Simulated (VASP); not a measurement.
## Cu3Pt: relaxation of cell and atoms with PBEsol

The system is Cu3Pt.

```
Pt Cu
1.0
     3.71000    0.00000    0.00000
     0.00000    3.71000    0.00000
     0.00000    0.00000    3.71000
Pt Cu
1 3
Direct
  0.00000 0.00000 0.00000
  0.50000 0.50000 0.00000
  0.50000 0.00000 0.50000
  0.00000 0.50000 0.50000
```

| Quantity | Value |
| --- | --- |
| Program | VASP 6.6.1 |
| Task | relaxation of cell and atoms |
| Functional | PBEsol |
| Potentials or basis | VASP PAW PBE potentials, release 64 (Pt, Cu) |
| Cutoff | 600 eV |
| k mesh | 6 × 6 × 6 |
| Occupations | fermi-dirac, width 0.05 eV |
| Spin | no spin polarisation |
| Ladder | gaps |
| Further INCAR settings | ALGO = Normal; EDIFF = 1e-07; IBRION = 2; EDIFFG = -0.02; NSW = 60; ISIF = 3 |

```
Relaxed volume                         : 12.34 Å³/atom
Relaxed cell                           : a = 3.668 Å, b = 3.668 Å, c = 3.668 Å, α = 90.00°, β = 90.00°, γ = 90.00°
Space group after relaxing (to 0.05 Å) : Pm-3m (No. 221)
Energy gained by relaxing              : 8.5 meV/atom
Ionic steps                            : 3
Pressure after relaxing                : 0.0 GPa
Band gap on the k mesh                 : none (metal or under the smearing width)
```

Step by step:
```tsv
step	energy change (eV)	largest force (eV/Å)	pressure (GPa)	volume (Å³)
1	0.0000	0.0000	-6.12	51.06
2	0.0102	0.0000	8.12	47.54
3	-0.0340	0.0000	-0.04	49.37
```

Final structure:
```yaml
crystal:
  lattice:
    - [3.66838, 0.00000, 0.00000]
    - [0.00000, 3.66838, 0.00000]
    - [0.00000, 0.00000, 3.66838]
  atoms:
    - { symbol: Pt, position: [0.00000, 0.00000, 0.00000] }
    - { symbol: Cu, position: [0.50000, 0.50000, 0.00000] }
    - { symbol: Cu, position: [0.50000, 0.00000, 0.50000] }
    - { symbol: Cu, position: [0.00000, 0.50000, 0.50000] }
```

Levels at points of the mesh, in eV from the Fermi level:
```tsv
k point	band 19	band 20	band 21	band 22	band 23	band 24	band 25
(0.00, 0.00, 0.00)	-0.02	-0.02	-0.02	1.91	1.91	1.91	7.41
(0.50, 0.00, 0.00)	-1.44	-1.15	-1.03	-0.07	6.84	6.84	7.79
(0.50, 0.50, 0.00)	-1.47	-1.47	0.02	0.02	0.93	1.90	9.34
(0.50, 0.50, 0.50)	-0.71	-0.44	-0.44	-0.42	-0.42	-0.42	3.97
```

Run time: 66 s on 2 MPI ranks on AMD EPYC 7R43 64-Core Processor (Zen 3), with other jobs on the host, peak memory 0.16 GiB a rank.

Caveat: the PAW data sets were made with another functional, which shifts forces and pressure a little. The run has no spin-orbit coupling, so splittings on Pt are missing.
